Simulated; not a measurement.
# Equilibrium volume of TaC by functional

```cif
data_structure
_symmetry_space_group_name_H-M 'P 1'
_symmetry_Int_Tables_number 1
_cell_length_a 3.1495
_cell_length_b 3.1495
_cell_length_c 3.1495
_cell_angle_alpha 60.000
_cell_angle_beta 60.000
_cell_angle_gamma 60.000
_cell_volume 22.09
loop_
_atom_site_label
_atom_site_type_symbol
_atom_site_fract_x
_atom_site_fract_y
_atom_site_fract_z
_atom_site_occupancy
Ta1 Ta 0.00000 0.00000 0.00000 1
C1 C 0.50000 0.50000 0.50000 1
```

The runs use the primitive cell with vectors (0.000, 2.227, 2.227), (2.227, 0.000, 2.227), (2.227, 2.227, 0.000) Å, to which the k mesh refers.

The cell is COD entry 9008731, as deposited and not checked against the literature; nothing was relaxed.

Spin polarisation is left out, and whether a magnetic state lies lower isn't shown here.

Spin–orbit coupling is left out, though it moves levels of the heavy atoms by tenths of an eV or more.

All-electron LAPW, scalar-relativistic.

Numerical set-up: a Γ-centred 13×13×13 k mesh, Fermi–Dirac smearing of 0.08 eV, basis error target 0.25 meV/atom, no spin polarisation.

With PBE, a Birch–Murnaghan fit over five volumes gives V0 = 11.21 Å³/atom, B0 = 321.3 GPa and B0′ = 4.15. At the listed cell (11.04 Å³/atom) the functionals give these pressures:

```json
{"functional": "PBE", "P (GPa)": "4.78"}
{"functional": "LDA", "P (GPa)": "-9.38"}
{"functional": "PBEsol", "P (GPa)": "-3.38"}
{"functional": "r²SCAN", "P (GPa)": "1.77"}
```

**Question.** Taking the stiffness at this cell, B = B0 + B0′P = 341.1 GPa, to hold for all functionals, estimate each one's zero-pressure volume for this shape.

**Answer.** Murnaghan's form from the cell, V0 = V (1 − B0′P/B)^(−1/B0′), gives LDA 10.76, PBEsol 10.94, r²SCAN 11.10 Å³/atom, against 11.21 for PBE; in length, LDA -1.3 %, PBEsol -0.8 %, r²SCAN -0.3 % from PBE. Each functional's own stiffness differs, by 20 to 30 % at times, and the shifts of volume are uncertain by as much.

**Question.** A second LDA run at V/V(cell) = 1.04 gives -20.8 GPa. Use both LDA points to improve its estimate.

**Answer.** The mean modulus over that step is −ΔP/Δln V = 290 GPa. A Murnaghan curve with the same B0′ through both points has B0 = 354 GPa and V0 = 10.74 Å³/atom, which confirms the first estimate of 10.76.

**Question.** A second PBEsol run at V/V(cell) = 1.04 gives -15.19 GPa. Use both PBEsol points to improve its estimate.

**Answer.** The mean modulus over that step is −ΔP/Δln V = 301 GPa. A Murnaghan curve with the same B0′ through both points has B0 = 340 GPa and V0 = 10.93 Å³/atom, which confirms the first estimate of 10.94.

**Question.** A second r²SCAN run at V/V(cell) = 1.04 gives -10.65 GPa. Use both r²SCAN points to improve its estimate.

**Answer.** The mean modulus over that step is −ΔP/Δln V = 317 GPa. A Murnaghan curve with the same B0′ through both points has B0 = 336 GPa and V0 = 11.10 Å³/atom, which confirms the first estimate of 11.10.

Cost: 18 timed runs behind this (inputs of 2 atoms) took 29 to 42 s of wall time each (median 32 s), on one thread of AMD EPYC 7R43 (Zen 3) or Arm Neoverse V2. Launch command of the longest: `dft run input.yaml --threads 1 --pin off --max-ram 2048MiB --backend cpu --events-out ev --progress --plain --runs-dir out`. The hosts were shared with other jobs. The program was a development build.
